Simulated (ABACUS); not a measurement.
Ag2O under changes of volume

One of the cells (14.889 Å³/atom); the others are scaled copies at fixed shape and fractional positions:

```
Ag O
1.0
     3.21547    0.00000    0.00000
    -1.60773    2.78468    0.00000
     0.00000    0.00000    4.98855
Ag O
2 1
Direct
  0.33333 0.66667 0.71262
  0.66667 0.33333 0.28738
  0.00000 0.00000 0.00000
```

The cell comes from a database or a generator and needn't be the stable form of this composition.

| Quantity | Value |
| --- | --- |
| Program | ABACUS 3.10.1 |
| Functional | PBE |
| Potentials or basis | PseudoDojo NC SR 0.4.1 PBE standard |
| Cutoff | 1143 eV |
| Density cutoff | 4572 eV |
| Basis | plane waves |
| k mesh | 10 × 10 × 6 |
| Occupations | fermi-dirac, width 0.05 eV |
| Spin | no spin polarisation |

```tsv
volume (Å³/atom)	energy over the lowest point (meV/atom)	pressure (GPa)	largest force (eV/Å)
13.996	12.79	6.1	0.225
14.294	4.00	3.3	0.152
14.591	0.00	0.9	0.084
14.889	0.21	-1.2	0.021
15.187	4.13	-3.0	0.037
15.485	?	?	?
15.783	21.30	-6.1	0.144
```

Task: What does the run at 15.485 Å³/atom give?

Result: Energy over the lowest point 11.29 meV/atom; pressure -4.7 GPa; largest force 0.092 eV/Å.

Worked out: A Birch-Murnaghan fit of order 3 (a polynomial in V^(-2/3)) to the other rows has its minimum at 14.72 Å³/atom with B0 = V·E''(V) = 106 GPa and B' = 5.4 at fixed shape and positions, which overstates the stiffness. It gives 11.29 meV/atom at 15.485 Å³/atom, against the run's 11.29, and -dE/dV = -4.7 GPa, against -4.7.

Energies are extrapolated to zero smearing.

Cost: 7 timed runs behind this (PBE equation of state; inputs of 3 atoms) needed 20 to 23 s of wall time each (median 21 s), on 4 MPI ranks of Intel Xeon 6975P-C (Granite Rapids). Launch command: `OMP_NUM_THREADS=1 mpirun -np 4 abacus > log`. The hosts were shared with other jobs.
